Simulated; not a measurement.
Crystal: InP.

```
In P
1.0
     4.16811    0.00000    0.00000
    -2.08406    3.60969    0.00000
     0.00000    0.00000    6.83999
In P
2 2
Direct
  0.33333 0.66667 0.00020
  0.66667 0.33333 0.50020
  0.33333 0.66667 0.37480
  0.66667 0.33333 0.87480
```

Measurements of this composition are mostly on another form, of space group No. 216.

Base run:

```yaml
Program: an electronic-structure code
Functional: PBEsol
Potentials_or_basis: built-in PAW
Cutoff: "420 eV (not typed: the program's choice for these potentials)"
k_mesh: 7 × 7 × 4
Occupations: fermi-dirac, width 0.05 eV
Spin: no spin polarisation
```

Its results: band gap on the k mesh 0.56 eV, direct; pressure -0.9 GPa.

Question: The run is repeated on the same cell with these changes: functional from PBEsol to BLYP. What comes out?

Answer: Band gap on the k mesh 0.53 eV, direct; pressure 5.1 GPa.

BLYP binds less tightly than PBEsol, so the same cell stands under more pressure.

Caveats: spin-orbit coupling is left out, which moves the levels of the heavy elements; the PAW data sets come from PBE, with cores solved anew for the run's functional, which leaves a small shift of forces and pressure.

Wall times with 4 atoms in the input: BLYP band structure, 11 s; PBEsol band structure, 15 s. They ran on 2 threads of Intel Xeon at 2.7 GHz. This isn't a like-for-like benchmark. The hosts were shared with other jobs. The program was a development build.
